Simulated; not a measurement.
# LuBrO: a single-point run

The task is a single-point run on LuBrO. The structure is shown as the input types it.

Computed with an electronic-structure code (density functional or hybrid calculation with the settings of its input, plane waves (as first typed), unless a step's input says otherwise).

## (1) Starting point

The structure is tetragonal, space group P4/nmm (No. 129). Conventional cell: a = 3.743 Å, b = 3.743 Å, c = 8.292 Å, α = 90.00°, β = 90.00°, γ = 90.00°. Lu (site symmetry 4mm) has 4 O at 2.17 Å and 4 Br at 3.11 Å as nearest neighbours. Br (site symmetry 4mm) is surrounded by 4 Lu at 3.11 Å. O (site symmetry -4m2) is surrounded by 4 Lu at 2.17 Å.

Structure file:

```
CELL_PARAMETERS angstrom
3.74340 0.00000 0.00000
0.00000 3.74340 0.00000
0.00000 0.00000 8.29206
ATOMIC_POSITIONS crystal
Lu 0.00000 0.50000 0.36648
Lu 0.50000 0.00000 0.63352
Br 0.50000 0.00000 0.16987
Br 0.00000 0.50000 0.83013
O 0.00000 0.00000 0.50000
O 0.50000 0.50000 0.50000
```

## (2) The run

input.yaml reads:

```yaml
crystal:
  lattice:
    - [3.7434024948, 0.0, 0.0]
    - [0.0, 3.7434024948, 0.0]
    - [0.0, 0.0, 8.2920647378]
  atoms:
    - { symbol: Lu, position: [0.0, 0.5, 0.3664774299] }
    - { symbol: Lu, position: [0.5, 0.0, 0.6335225701] }
    - { symbol: Br, position: [0.5, 0.0, 0.1698724604] }
    - { symbol: Br, position: [0.0, 0.5, 0.8301275396] }
    - { symbol: O, position: [0.0, 0.0, 0.5] }
    - { symbol: O, position: [0.5, 0.5, 0.5] }
kpoints:
  mp_grid: { grid: [6, 6, 2] }
hamiltonian:
  xc: pbe
scf:
  occupations: { method: fixed }
  n_extra_bands: 5
  max_iter: 62
output:
  forces: true
  stress: true
  eigenvalues: true
basis:
  ecutwfc: 80
```

Started as:

```sh
dft run input.yaml --threads 4 --pin off --max-ram 4608MiB --backend cpu --events-out ev --progress --plain --runs-dir out
```

**Question.** How will this run end, and is anything wrong with its input?

The program finished normally, with warnings (band overlap at count, cutoff below recommended, metallic iterate). It gives a pressure of -24 GPa and a largest force of 12.7 eV/Å, which is large.

Look at the input: basis.ecutwfc is 80. The basis cutoff is far too low: the plane waves can't represent the orbitals near the cores. The potentials' recommended cutoff is 420 eV.

The test: delete basis.ecutwfc (the default then holds).

Time and hardware: of two timed runs behind this (inputs of 6 atoms), the shorter took 1.4 s of wall time and the longer 4.1 s, on 4 threads of Arm Neoverse N1. Among them: PBE single point, 4.1 s. The hosts were shared with other jobs. The program was a development build.
